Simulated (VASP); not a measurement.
**TiS3: relaxation of cell and atoms with PBEsol**

Crystal: TiS3.

```
Ti S
1.0
     4.94760    0.00000    0.00000
     0.00000    3.37870    0.00000
    -1.15954    0.00000    8.67071
Ti S
2 6
Direct
  0.71280 0.75000 0.84900
  0.28720 0.25000 0.15100
  0.11170 0.75000 0.32700
  0.88830 0.25000 0.67300
  0.23990 0.75000 0.94860
  0.76010 0.25000 0.05140
  0.53860 0.75000 0.32360
  0.46140 0.25000 0.67640
```

| Property | Result |
| --- | --- |
| Program | VASP 6.6.1 |
| Task | relaxation of cell and atoms |
| Functional | PBEsol |
| Potentials or basis | VASP PAW PBE potentials, release 64 (Ti_sv, S) |
| Cutoff | 600 eV |
| k mesh | 5 × 6 × 3 |
| Occupations | fermi-dirac, width 0.05 eV |
| Spin | no spin polarisation |
| Further INCAR settings | ALGO = Normal; EDIFF = 1e-06; IBRION = 2; EDIFFG = -0.01; NSW = 60; ISIF = 3 |

```json
{"Relaxed volume": "18.14 Å³/atom", "Relaxed cell": "a = 4.899 Å, b = 3.371 Å, c = 8.857 Å, α = 90.00°, β = 97.22°, γ = 90.00°", "Space group after relaxing (to 0.05 Å)": "P2_1/m (No. 11)", "Energy gained by relaxing": "14.6 meV/atom", "Ionic steps": "20", "Pressure after relaxing": "0.0 GPa", "Largest force after relaxing": "0.008 eV/Å", "Band gap on the k mesh": "0.19 eV, indirect (least direct gap 0.21 eV)"}
```

Forces in eV/Å, atoms in the order of the input:
```
Ti  -0.003  0.000 -0.006
Ti   0.003  0.000  0.006
S    0.001  0.000 -0.008
S   -0.001  0.000  0.008
S    0.000  0.000 -0.005
S    0.000  0.000  0.005
S   -0.006  0.000  0.002
S    0.006  0.000 -0.002
```

The path:
```tsv
step	energy change (eV)	largest force (eV/Å)	pressure (GPa)	volume (Å³)
1	0.0000	1.2071	-2.78	144.94
2	0.1381	2.1468	6.37	138.42
3	-0.1057	0.2699	0.53	142.17
4	-0.1058	0.2630	0.60	142.12
5	-0.1135	0.0812	0.07	143.17
6	-0.1136	0.0885	-0.05	143.36
7	-0.1145	0.0408	0.01	143.39
8	-0.1145	0.0444	0.03	143.40
9	-0.1149	0.0324	0.13	143.46
10	-0.1149	0.0389	0.15	143.48
11	-0.1152	0.0352	0.05	143.69
12	-0.1153	0.0466	-0.08	143.97
13	-0.1156	0.0426	-0.06	144.07
14	-0.1164	0.0307	-0.06	144.40
15	-0.1170	0.0195	-0.04	145.06
16	-0.1170	0.0220	-0.04	145.14
17	-0.1169	0.0504	0.12	145.06
18	-0.1171	0.0153	0.02	145.10
19	-0.1171	0.0221	-0.03	145.14
20	-0.1171	0.0081	-0.02	145.12
```

Final structure:
```
CELL_PARAMETERS angstrom
4.89889 0.00000 0.01004
0.00000 3.37127 0.00000
-1.13054 0.00000 8.78485
ATOMIC_POSITIONS crystal
Ti 0.71560 0.75000 0.84835
Ti 0.28440 0.25000 0.15165
S 0.11622 0.75000 0.32152
S 0.88378 0.25000 0.67848
S 0.23836 0.75000 0.94990
S 0.76164 0.25000 0.05010
S 0.53273 0.75000 0.31934
S 0.46727 0.25000 0.68066
```

Levels at points of the mesh, in eV from the valence-band top:
```tsv
k point	band 28	band 29	band 30	band 31	band 32	band 33
(0.00, 0.00, 0.00)	-0.47	0.00	0.00	0.33	0.61	2.25
(0.00, 0.50, 0.00)	-2.25	-1.16	-1.16	1.95	1.95	2.00
```

It took 19 min on 1 thread of Intel(R) Xeon(R) 6975P-C (Granite Rapids), on a shared host, peak memory 0.38 GiB.

Caveat: the PAW data sets were made with another functional, which shifts forces and pressure a little; an odd mesh through Γ misses points on the zone boundary, where band edges often lie; this functional lacks dispersion, which binds the layers, so the pressure and a relaxed spacing across them are unreliable. As with any semilocal functional, this PBEsol gap is likely too small.
